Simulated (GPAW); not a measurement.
Runs of GPAW 26.7.0 on SiO2. The structure is tetragonal, space group P4_2/mnm (No. 136). Conventional cell: a = 4.233 Å, b = 4.233 Å, c = 2.693 Å, α = 90.00°, β = 90.00°, γ = 90.00°. Si (site symmetry mmm) is surrounded by 6 O at 1.78 to 1.84 Å. Around O (site symmetry m2m) lie 3 Si at 1.78 to 1.84 Å. The cell comes from a database or a generator and needn't be the stable form of this composition.

```tsv
task	level	potentials or basis	cell	k mesh	cutoff (eV)	smearing	ranks	maxiter	optimizer	fmax	max steps	gap on the mesh (eV)	pressure (GPa)	relaxed volume (Å³/atom)	largest force (eV/Å)
relaxation of cell and atoms	PBEsol+D3(BJ)	PAW data sets generated in the run's folder for this functional, pw	relaxed	5 × 5 × 7	800	fermi-dirac 0.05 eV	-	150	BFGS	0.02 eV/Å	60	5.36	0.1	7.85	0.02
relaxation of cell and atoms	PBEsol	PAW data sets generated in the run's folder for this functional, pw	relaxed	5 × 5 × 7	800	fermi-dirac 0.05 eV	-	150	BFGS	0.02 eV/Å	60	5.16	0.1	7.95	0.01
single point	LDA	the program's PAW data sets (release 1.2.1) made for this functional, pw	as given	5 × 5 × 8	600	fermi-dirac 0.05 eV	-	120	-	-	-	5.03	(b)	-	0.04
dielectric tensor	LDA	the program's PAW data sets (release 1.2.1) made for this functional, pw	as given	5 × 5 × 8	600	fermi-dirac 0.001 eV	-	150	-	-	-	5.03	-	-	-
relaxation of cell and atoms	PBEsol+D4	PAW data sets generated in the run's folder for this functional, pw	relaxed	5 × 5 × 7	800	fermi-dirac 0.05 eV	-	150	BFGS	0.02 eV/Å	60	5.31	0.1	7.88	0.02
relaxation of cell and atoms	PBEsol+D3	PAW data sets generated in the run's folder for this functional, pw	relaxed	5 × 5 × 7	800	fermi-dirac 0.05 eV	-	150	BFGS	0.02 eV/Å	60	5.29	0.1	(a)	0.02
relaxation of cell and atoms	PBEsol+D3(BJ)+ATM	PAW data sets generated in the run's folder for this functional, pw	relaxed	5 × 5 × 7	800	fermi-dirac 0.05 eV	-	150	BFGS	0.02 eV/Å	60	5.32	0.1	7.87	0.02
```

Alike in all rows: no spin polarisation.

Question: Fill in the values left out.

Answer: (a) 7.89; (b) -18.0.

Caveats: the real-space grid changes only in steps as the cell moves (some runs); the cutoff is short for stress and forces, so pressures can be off by a GPa or more (some runs); so large a pressure means that the cell lies far from this level's equilibrium, or that cutoff or potentials fall short (some runs); the long-wavelength limit can be off by a per cent or two (some runs).

A k mesh can miss the band edges.

Runs at the PBE level aren't shown here.

Time and hardware: 7 timed runs behind this (inputs of 6 atoms) needed 66 s to 20 min of wall time each (median 10 min), on one thread of Intel Xeon at 2.5 GHz (Skylake/Cascade Lake). For example: LDA single point, 66 s; PBEsol cell relaxation, 9.5 min; PBEsol+D3 cell relaxation, 9.7 min; PBEsol+D3(BJ) cell relaxation, 10 min; PBEsol+D4 cell relaxation, 11 min. Each time covers all that its run computed. The hosts were shared, so the times are rough.
